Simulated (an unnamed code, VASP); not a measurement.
TaS2 in VASP and in the unnamed code

The input INCAR:

```
PREC     = Accurate       # precision mode
ENCUT    = 500            # plane-wave cutoff, eV
EDIFF    = 1E-6           # SCF threshold, eV
ISMEAR   = 0              # smearing method
SIGMA    = 0.05           # smearing width, eV
LREAL    = F              # projectors in reciprocal space
LASPH    = T              # aspherical terms in the spheres
NELM     = 80             # most SCF steps
ALGO     = Fast           # electronic algorithm
ISIF     = 2              # what is computed and relaxed
LWAVE    = F              # write WAVECAR
LCHARG   = T              # write CHGCAR
GGA      = PS             # functional
LELF     = T              # ELF
LVHAR    = T            
NBANDS   = 16             # bands
```

KPOINTS

```
Automatic mesh
0
Gamma
  9 9 5
```

Contents of POSCAR:

```
TaS2
1.0
    3.3500000000      0.0000000000      0.0000000000
   -1.6750000000      2.9011851027      0.0000000000
    0.0000000000      0.0000000000      5.8600000000
Ta S
1 2
Direct
    0.0000000000      0.0000000000      0.0000000000
    0.6666666667      0.3333333333      0.7500000000
    0.3333333333      0.6666666667      0.2500000000
```

input.yaml

```yaml
crystal:
  lattice:
    - [3.35, 0.0, 0.0]
    - [-1.675, 2.9011851027, 0.0]
    - [0.0, 0.0, 5.86]
  atoms:
    - { symbol: Ta, position: [0.0, 0.0, 0.0] }
    - { symbol: S, position: [0.6666666667, 0.3333333333, 0.75] }
    - { symbol: S, position: [0.3333333333, 0.6666666667, 0.25] }
hamiltonian:
  xc: pbesol
  pseudopotentials: { kind: paw }
kpoints:
  mp_grid: { grid: [9, 9, 5] }
scf:
  occupations: { method: gaussian, width: 0.05 }
output:
  forces: true
  stress: true
  eigenvalues: true
  write_density: true
  write_potential: true
  elf: true
  volumetric_format: npy
```

Alike in both runs: task single point; functional PBEsol; k mesh 9 × 9 × 5; occupations gaussian, width 0.05 eV; no spin polarisation.

|  | VASP | unnamed code |
| --- | --- | --- |
| version | VASP 6.6.1 | unnamed code |
| potentials or method | VASP PAW PBE potentials, release 64 (Ta, S) | unnamed-code PAW |
| plane-wave cutoff (eV) | 500 | 420 |
| valence electrons in the cell | 17 | 25 |

VASP gave:

* gap on the k mesh at the Fermi level (eV): none
* pressure (GPa): 4.4
* largest component of the traceless stress (GPa): 3.92
* rms of the force components (eV/Å): 0.486

Task: Which values does the unnamed code return?

Result: gap on the k mesh at the Fermi level (eV): none; pressure (GPa): 4.4; largest component of the traceless stress (GPa): 3.72; rms of the force components (eV/Å): 0.472.

Atom by atom the forces differ by 0.014 eV/Å (rms over components). A gap of «none» marks a metal or a gap that the smearing closes. The functional is the same, so the differences come from potentials, cutoffs and numerics. The two sets of potentials don't hold the same shells in valence.

Caveats: this functional lacks dispersion, which binds the layers, so the pressure and a relaxed spacing across them are unreliable; the PAW data sets were made with another functional, which shifts forces and pressure a little (VASP); the PAW data sets come from PBE, with cores solved anew for the run's functional, which leaves a small shift of forces and pressure (unnamed code); forces of over 1 eV/Å show positions far from the minimum, so gaps and moduli don't describe the material at rest (unnamed code). The runs have no spin-orbit coupling, so splittings on Ta are missing.

Run times:

- unnamed code: 2.2 s of wall time on 2 threads of an Intel Xeon at 2.7 GHz, started by `dft run input.yaml --threads 2 --pin off --max-ram 5632MiB --backend cpu --events-out ev --progress --plain --runs-dir out`.

Each time is that of a single run on a shared host, so it is rough. A time includes anything else that the run computed. The unnamed code was a development build.
